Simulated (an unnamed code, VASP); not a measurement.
**AlN (P6_3mc) in two plane-wave programs**

Wanted: the spread between two codes on one cell, functional and k mesh. The cell is taken from a series of runs on this material, whose earlier steps may have relaxed, scaled, displaced or heated it; both programs get it as it stands.

Calculated with the unnamed code; plane waves, with VASP 6.6.1 beside it; r2SCAN.

## (1) The structure

It takes space group P6_3mc (No. 186, hexagonal). The conventional cell has a = 3.107 Å, b = 3.107 Å, c = 4.978 Å, α = 90.00°, β = 90.00°, γ = 120.00°. Nearest to Al lie 4 N at 1.89 to 1.90 Å. N has 4 Al at 1.89 to 1.90 Å nearest. Farther neighbours and most contacts between anions are not listed. That group holds within 0.01 Å; judged at 0.001 Å it is Cmc2_1 (No. 36).

Structure file:

```cif
data_structure
_symmetry_space_group_name_H-M 'P 1'
_symmetry_Int_Tables_number 1
_cell_length_a 3.1065
_cell_length_b 3.1065
_cell_length_c 9.9565
_cell_angle_alpha 90.000
_cell_angle_beta 90.000
_cell_angle_gamma 120.000
_cell_volume 83.21
loop_
_atom_site_label
_atom_site_type_symbol
_atom_site_fract_x
_atom_site_fract_y
_atom_site_fract_z
_atom_site_occupancy
Al1 Al 0.66672 0.33328 0.24967 1
Al2 Al 0.33328 0.66672 0.49967 1
Al3 Al 0.66672 0.33328 0.74967 1
Al4 Al 0.33328 0.66672 0.99967 1
N5 N 0.66614 0.33387 0.44033 1
N6 N 0.33387 0.66614 0.19033 1
N7 N 0.66614 0.33387 0.94033 1
N8 N 0.33387 0.66614 0.69033 1
```

## (2) the unnamed code: single point, r2SCAN

The unnamed code runs on its PAW soft_1 files.

A single point takes one fixed geometry, so differences don't come from the geometry; what else differs is listed under the comparison.

File input.yaml:

```yaml
crystal:
  lattice:
    - [3.106521845729, 2.847150612983e-08, 0.0]
    - [-1.553260947521, 2.690326821577, 0.0]
    - [0.0, 0.0, 9.95647772]
  atoms:
    - { symbol: Al, position: [0.6667233273859, 0.3332799974602, 0.2496707741189] }
    - { symbol: Al, position: [0.3332799974602, 0.6667233273859, 0.4996707741189] }
    - { symbol: "N", position: [0.6661335899546, 0.3338630851993, 0.4403292258811] }
    - { symbol: "N", position: [0.3338630851993, 0.6661335899546, 0.1903292258811] }
    - { symbol: Al, position: [0.6667233273859, 0.3332799974602, 0.7496707741189] }
    - { symbol: Al, position: [0.3332799974602, 0.6667233273859, 0.9996707741189] }
    - { symbol: "N", position: [0.6661335899546, 0.3338630851993, 0.9403292258811] }
    - { symbol: "N", position: [0.3338630851993, 0.6661335899546, 0.6903292258811] }
basis:
  ecutwfc: 500.0
  ecutrho_ratio: 4
  xc_grid: 2
  fft_grid_basis: typed
  precision: f64
kpoints:
  mp_grid: { grid: [6, 6, 2], shift: [0.5, 0.5, 0.5] }
  band_path: { path: [VBM, CBM], npoints: 1 }
hamiltonian:
  xc: r2scan
  pseudopotentials:
    kind: paw
    paw:
      folder: soft_1
      "N": "soft_1/N.paw"
      Al: "soft_1/Al.paw"
scf:
  max_iter: 60
  self_checks: high
  occupations: { method: fermi_dirac, width: 0.01 }
output:
  forces: true
checkpoint:
  write: "../host.point.run"
  compress: false
  write_wavefunctions: true
  write_every: 100000
```

Started as:

```bash
$ dft run input.yaml --threads 4 --pin off --max-ram 7536MiB --backend cpu --events-out ev --progress --plain --runs-dir out
```

Numbers of over 12 decimals in the logs are rounded to 6 here.

The program printed:

```text
Warning: the atoms were moved onto the symmetric positions of the space group found under crystal.symmetry.tolerance 1.0e-5 (fractional; no operation is sought that the atoms, as they stand in a round, miss by more than twice it, and no atom is moved by as much as it), and the run uses the moved positions. Before a round's move an operation carried an atom to 1.03e-5 Å from where it should land, the largest such dist [...]
Engine: dft, aarch64-unknown-linux-gnu
Pseudopotentials: kind: paw
Pseudopotential: Al, paw, valence charge 3, recommended cutoff 500 eV (meta_gga), soft_1/Al.paw
Pseudopotential: N, paw, valence charge 5, recommended cutoff 500 eV (meta_gga), soft_1/N.paw
Functional definition: r2SCAN
  parameter k0 = 0.174
  parameter k1 = 0.065
  parameter a1 = 4.9479
  exchange = r2scan_x(k0 = k0, k1 = k1, a1 = a1)
  correlation = r2scan_c
Crystal: 8 atoms, lattice volume = 83.212 Å³
Basis set: ecut = 500 eV, 2125 PW (Γ), exchange–correlation on 48×48×150 points (8 copies of the dense FFT grid, shifted against one another)
Bands: 24, of which v1, the nominal top of the filled ones, is band 16 counted from 1 (15 counted from 0)
Symmetry: 8 space group operations
Space group: Cmc21 (ITA 36), of the structure as read, at distance tolerance 4.4e-5 Å
k-points: 12 of 72 (time reversal used)
Non-local potential: Al, projectors of the file, l = 0: 2, l = 1: 2, l = 2: 1
Non-local potential: N, projectors of the file, l = 0: 2, l = 1: 2, l = 2: 1
PAW form: soft (Blöchl's): semilocal exchange-correlation on the pseudo side does not see the compensation charge
PAW frozen core: Al, regenerated for the run's functional (the file was generated under x = pbe(κ = 0.804, μ = 0.219515), c = pbe(β = 0.066725))
PAW frozen core: N, regenerated for the run's functional (the file was generated under x = pbe(κ = 0.804, μ = 0.219515), c = pbe(β = 0.066725))
PAW one-centre angular grid: Al, 302 points (default); XC on 160 Gauss nodes
PAW one-centre angular grid: N, 302 points (default); XC on 160 Gauss nodes
Initial density: superposition of atomic densities (chi_scale 0.1, normalization cell, long waves kept (reshape's long-wave potential 0.00 eV rms))
Initial wavefunctions: pseudopotential atomic-orbital guess
Functional: x = r2scan, c = r2scan; τ floored in thin density (d = 2e-4 eV/Å³)
SCF iter   1: F=—  HF=-3718.061823 eV  |F-HF|=—  |Δ(HF+E_count)|=         —  Δρ=1.35e-1  dr2=1.87e1  dr2_τ=2.18e0  ethr=3.10e-3  ⟨swp⟩=6.6  Hψ=1538  notcnv=0
preconditioner: auto → none  [insulator: Δε(μ)=6.424 eV  Ē_g=15.217 eV  σ=0.010 eV  W_gap=1.00  n_scr=6 (ndim 8)  ℏωp=23.0 eV  f_vac=0.000  D(μ)=0.00/eV (n_scr^D=0)  ε∞_Penn≈3.3]
SCF iter   2: F=—  HF=-3714.027154 eV  |F-HF|=—  |Δ(HF+E_count)|=    4.03e0  Δρ=6.46e-2  dr2=1.71e0  dr2_τ=8.09e-1  ethr=3.10e-3  ⟨swp⟩=3.0  Hψ=758  notcnv=0  defer=44
SCF iter   3: F=—  HF=-3713.930336 eV  |F-HF|=—  |Δ(HF+E_count)|=   9.68e-2  Δρ=2.39e-2  dr2=2.53e-1  dr2_τ=1.46e-2  ethr=3.10e-3  ⟨swp⟩=2.9  Hψ=619  notcnv=0  defer=42
SCF iter   4: F=—  HF=-3713.946053 eV  |F-HF|=—  |Δ(HF+E_count)|=   1.57e-2  Δρ=1.61e-3  dr2=1.89e-3  dr2_τ=1.01e-4  ethr=7.92e-4  ⟨swp⟩=3.0  Hψ=472  notcnv=0  defer=42
SCF iter   5: F=—  HF=-3713.945801 eV  |F-HF|=—  |Δ(HF+E_count)|=   2.53e-4  Δρ=3.98e-4  dr2=1.43e-4  dr2_τ=3.99e-6  ethr=5.89e-6  ⟨swp⟩=2.2  Hψ=456  notcnv=0  defer=42
SCF iter   6: F=-3713.945766 eV  HF=-3713.945766 eV  |F-HF|=1.39e-7  |Δ(HF+E_count)|=   3.47e-5  Δρ=1.37e-5  dr2=5.99e-8  dr2_τ=1.60e-8  ethr=3.13e-10  ⟨swp⟩=11.3  Hψ=1837  notcnv=0
SCF 1 converged in 6 iterations: F = -3713.945766 eV  dr2 = 5.99e-8
  greatest PAW one-centre occupation: 0.797 electrons in one spin orbital (limit 2), on the N atom at site 7 (counted from 0), in its partial waves of l = 0
NSCF: frozen V_eff on 52 k-points
NSCF: frozen V_eff on 52 k-points
[...]
SCF converged after 6 iterations
Free energy (F): -3713.945766 eV
Harris-Foulkes:  -3713.945766 eV  (|F-HF|=1.39e-7)
Internal energy: -3713.945766 eV  (E = F + TS)
E sigma→0 (E₀):  -3713.945766 eV
Fermi energy:    9.587839 eV
--- Per-component energies (eV) ---
  E_band       = 46.083817
  E_kinetic    = 631.477514
  E_local      = -843.071717  (includes V_loc(G=0)·N_el)
  E_nonlocal   = 174.264033
  E_hartree    = 314.218807
  E_xc         = -385.343853
  E_vxc        = -471.770377  (∫ρ·V_xc dr)
  E_paw        = -2419.920204  (= ΣΔE_a)
  E_vpaw       = -98.421254  (= ΣTr[D̂ρ^β])
  E_aug_tail   = 0.000054  (compensation charges beyond the density's cutoff)
  E_vtau       = 25.163687  (kinetic-family band-sum trace: ∫τ·v_τ [+ j·A + Jᵃ·Aᵃ] dr)
  E_ewald      = -1185.211709
  E_core_change = -0.358692  (= ΣΔE_core)
  E_smearing   = -0.000000  (= −TS)
  E_closure    = 0.000000  (closes the sum)
  Σ components = -3713.945766   (vs F -3713.945766, Δ=0.00e0)
--- Forces (eV/Å), atoms counted from 1 ---
  atom   1  Al     0.02686606    -0.01551113    -0.01969861
  atom   2  Al    -0.02686606     0.01551113    -0.01969861
  atom   3  N      0.04064949    -0.02346899     0.01965657
  atom   4  N     -0.04064949     0.02346899     0.01965657
  atom   5  Al     0.02686606    -0.01551113    -0.01969861
  atom   6  Al    -0.02686606     0.01551113    -0.01969861
  atom   7  N      0.04064949    -0.02346899     0.01965657
  atom   8  N     -0.04064949     0.02346899     0.01965657
  max |Σ_I F_I| component: 1.68e-4 eV/Å
--- Band table (eV; the first three rows and the last of 12) ---
  k-point 0: bands = [... 12 lower, 6.1764, 6.2724, 6.5324, 6.6899, 13.0256, 14.0183, 15.1600, 15.4481, ... 4 higher]
  k-point 1: bands = [... 12 lower, 5.6733, 6.0678, 6.1224, 6.3161, 13.7385, 14.0134, 14.4398, 14.8953, ... 4 higher]
  k-point 2: bands = [... 12 lower, 5.3549, 5.4149, 5.9168, 6.0060, 12.8587, 13.1662, 13.6943, 13.9488, ... 4 higher]
  k-point 11: bands = [... 12 lower, 5.6288, 5.7583, 5.8414, 6.1918, 12.7544, 13.2573, 13.5173, 13.7124, ... 4 higher]
```

Elapsed: 8.4 s, on 4 threads of Arm Neoverse V1, shared host; peak memory 0.37 GiB.

The column dr2 measures how far the density is from self-consistency, as an energy; F and HF (Harris–Foulkes) agree once it is small.

(Part 1 of 2 ends here.)

[Lines on the potential files, build, host, timing and source positions are cut from VASP's logs without a mark.]

[Logs are printed without paths, hosts, clocks, repeated set-up lines and the standing remarks that a program may print on its own settings, such as how far it seeks lower states.]

[Hosts, paths, dates, database ids (printed as entryN), source tags and the programs' standing remarks are cut or masked in the printed files.]

[VASP runs that did not converge can be left out without a line of their own.]
